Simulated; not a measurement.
# Sr2CoWO6, single run

Input:

```yaml
crystal:
  lattice:
    - [0.0, 3.947612, 3.947612]
    - [3.947612, 0.0, 3.947612]
    - [3.947612, 3.947612, 0.0]
  atoms:
    - { symbol: W, position: [0.0, 0.0, 0.0] }
    - { symbol: Sr, position: [0.25, 0.25, 0.25] }
    - { symbol: Sr, position: [0.75, 0.75, 0.75] }
    - { symbol: O, position: [0.75, 0.25, 0.25] }
    - { symbol: O, position: [0.25, 0.75, 0.25] }
    - { symbol: O, position: [0.25, 0.75, 0.75] }
    - { symbol: O, position: [0.75, 0.25, 0.75] }
    - { symbol: O, position: [0.25, 0.25, 0.75] }
    - { symbol: O, position: [0.75, 0.75, 0.25] }
    - { symbol: Co, position: [0.5, 0.5, 0.5] }
  symmetry: { tolerance: 0.0003 }
kpoints:
  mp_grid: { grid: [4, 4, 4], shift: [0, 0, 0] }
magnetization:
  spin_polarized: false
scf:
  occupations: { method: fermi_dirac }
  max_iter: 75
hamiltonian:
  pseudopotentials: { kind: paw }
  xc: pbe
basis:
  ecutwfc: "400 K"
output:
  forces: true
  stress: true
  eigenvalues: true
```

Run with:

```bash
dft run input.yaml --threads 1 --pin off --max-ram 2560MiB --backend cpu --events-out ev --progress --plain --runs-dir out
```

Origin of the cell: a database entry, scaled a little.

Output:

```
Error: inconsistent input (basis.ecutwfc, kpoints): the smallest per-k basis holds n_pw = 0 plane waves (k-point 1, counted from 0 among those solved) but the deck needs at least 45 band(s) per channel, and no run solves more bands than the smallest per-k basis has plane waves; raise basis.ecutwfc until the smallest per-k basis, which caps the automatic band count, holds at least 45 plane waves
```

**Question.** What went wrong?

**Answer.** It holds a cutoff in the wrong unit: `basis.ecutwfc` typed as "400 K". The input was rejected before any iteration.

Time and hardware: the run behind this (10 atoms in its input) lasted 0.08 s of wall time on one thread of Arm Neoverse V1. The host was shared, so the time is rough. The program was a development build.
